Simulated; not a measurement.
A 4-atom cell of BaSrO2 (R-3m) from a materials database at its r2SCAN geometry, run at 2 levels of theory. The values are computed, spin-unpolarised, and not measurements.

The r2SCAN input:
```yaml
crystal:
  lattice:
    - [1.8879304772, 1.0899971692, 6.2068912699]
    - [-1.8879304772, 1.0899971692, 6.2068912699]
    - [0.0, -2.1799943384, 6.2068912699]
  atoms:
    - { symbol: Ba, position: [0.0, 0.0, 0.0] }
    - { symbol: Sr, position: [0.5, 0.5, 0.5] }
    - { symbol: O, position: [0.7551738045, 0.7551738045, 0.7551738045] }
    - { symbol: O, position: [0.2448261955, 0.2448261955, 0.2448261955] }
kpoints:
  mp_grid: { grid: [8, 8, 8] }
  band_path:
    path:
      - [0.0, 0.0, 0.0]
      - [0.5, 0.5, 0.5]
      - [0.8127738969, 0.1872261031, 0.5]
      - [0.5, -0.1872261031, 0.1872261031]
      - [0.5, 0.0, 0.0]
      - [0.3436130515, -0.3436130515, 0.0]
      - [0.6563869485, 0.0, 0.3436130515]
      - [0.5, 0.0, 0.5]
      - [0.0, 0.5, 0.5]
    npoints: 1
hamiltonian:
  xc: r2scan
  pseudopotentials: { paw: { folder: soft_1 } }
scf:
  occupations: { method: fixed }
  n_extra_bands: 5
output:
  forces: true
  stress: true
  eigenvalues: true
```

Main results, then, where recorded, the levels near the gap in eV from the Fermi energy (columns number the bands from 0), one row a point of the path (Γ, T, H₂, H₀, L, S₀, S₂, F, F):
```
Crystal: 4 atoms, lattice volume = 76.637 Å³
Symmetry: 12 space group operations
Space group: R-3m (ITA 166)
```
```
Basis set: ecut = 500 eV, 1919 PW (Γ), FFT grids on a1−a3, a2−a3, a3
Bands: 21, of which v1, the nominal top of the filled ones, is band 16 counted from 1 (15 counted from 0)
k-points: 65 of 512
Free energy (F): -10663.080473 eV
Fermi energy:    7.859476 eV
--- Forces (eV/Å), atoms counted from 1 ---
  atom   1  Ba      0.00000      0.00000      0.00000
  atom   2  Sr      0.00000      0.00000      0.00000
  atom   3  O       0.00000      0.00000      0.00461
  atom   4  O       0.00000      0.00000    -0.00461
--- Stress (GPa, compression-positive) ---
        0.011418       0.000000       0.000000
        0.000000       0.011418       0.000000
        0.000000       0.000000       0.021590
  P = ⅓ Tr σ = 0.0148 GPa (0.148 kbar)
```
```tsv
band_12	band_13	band_14	band_15	band_16	band_17	band_18
-1.134	-0.107	-0.107	-0.079	4.493	5.467	6.018
-0.697	-0.697	-0.630	-0.630	5.079	6.197	6.682
-0.859	-0.493	-0.308	-0.231	5.150	5.626	6.695
-0.859	-0.493	-0.308	-0.231	5.150	5.626	6.695
-0.892	-0.698	-0.477	-0.243	4.116	5.477	7.508
-0.867	-0.470	-0.316	-0.170	5.196	6.086	6.157
-0.867	-0.470	-0.316	-0.170	5.196	6.086	6.157
-1.134	-0.057	-0.032	0.000	3.032	6.429	7.516
-1.134	-0.057	-0.032	0.000	3.032	6.429	7.516
```

With r2SCAN the gap is 3.03 eV and direct, at F.

Question: In the first input these blocks are replaced (the band path and keys that only write files left aside):
```yaml
kpoints:
  mp_grid: { grid: [6, 6, 6] }
hamiltonian:
  xc: hse06
  pseudopotentials: { paw: { folder: soft_1 } }
```
What comes out?

Answer:
```
Basis set: ecut = 420 eV, 1491 PW (Γ), FFT grids on a1−a2, a2, −a2+a3
Bands: 21, of which v1, the nominal top of the filled ones, is band 16 counted from 1 (15 counted from 0)
k-points: 32 of 216
Exchange kernel: α = 0.2500, screened, ω = 0.2079 Å⁻¹, Wigner–Seitz truncation, v(0) = 1046.5900 eV·Å³, q-mesh 6×6×6
hybrid outer 1: dexx = +1.280e-2 eV, tail = 1.83e-5 eV
hybrid outer 2: dexx = +3.975e-7 eV, tail = 6.44e-9 eV, Δε = 1.49e-3 eV, ΔF = 6.48e-4 eV/Å
Free energy (F): -10641.178769 eV
Fermi energy:    7.125001 eV
--- Forces (eV/Å), atoms counted from 1 ---
  atom   1  Ba      0.00000      0.00000      0.00000
  atom   2  Sr      0.00000      0.00000      0.00000
  atom   3  O       0.00000      0.00000    -0.05930
  atom   4  O       0.00000      0.00000      0.05930
--- Stress (GPa, compression-positive) ---
       -0.395580       0.000000       0.000000
        0.000000      -0.395580       0.000000
        0.000000       0.000000      -0.507722
  P = ⅓ Tr σ = -0.4330 GPa (-4.330 kbar)
```
```tsv
band_12	band_13	band_14	band_15	band_16	band_17	band_18
-1.203	-0.106	-0.106	-0.078	5.276	6.490	7.053
-0.733	-0.733	-0.665	-0.665	6.076	7.308	7.534
-0.916	-0.524	-0.322	-0.243	6.194	6.667	7.785
-0.916	-0.524	-0.322	-0.243	6.194	6.667	7.785
-0.948	-0.746	-0.499	-0.252	5.110	6.529	8.512
-0.925	-0.499	-0.329	-0.180	6.237	7.149	7.226
-0.925	-0.499	-0.329	-0.180	6.237	7.149	7.226
-1.204	-0.068	-0.033	0.000	4.002	7.523	8.490
-1.204	-0.068	-0.033	0.000	4.002	7.523	8.490
```
The HSE06 gap is direct at F: 4.00 eV. The mean pressure at these positions is -0.4 GPa, compression counted positive. The stress of a hybrid is loosely converged here.

The hybrids run on coarser meshes, which limits their stresses and small splittings of levels.

Totals of different functionals can't be compared.

The runs are scalar-relativistic, without spin-orbit coupling.

The PAW potentials are those of the set soft_1; totals can't be set beside those of other sets.

Time and hardware: 5 timed runs behind this (inputs of 4 atoms) needed 13 s to 7.3 min of wall time each (median 32 s), on 2 threads of Arm Neoverse N1. Of these: r2SCAN single point, 18 s; r2SCAN relaxation, 60 s; HSE06 single point, 7.3 min. Launch command: `dft run input.yaml --threads 2 --pin off --max-ram 2211MiB --backend cpu --events-out ev --progress --plain --runs-dir out`. This isn't a like-for-like benchmark. The hosts were shared, and the program was a development build.
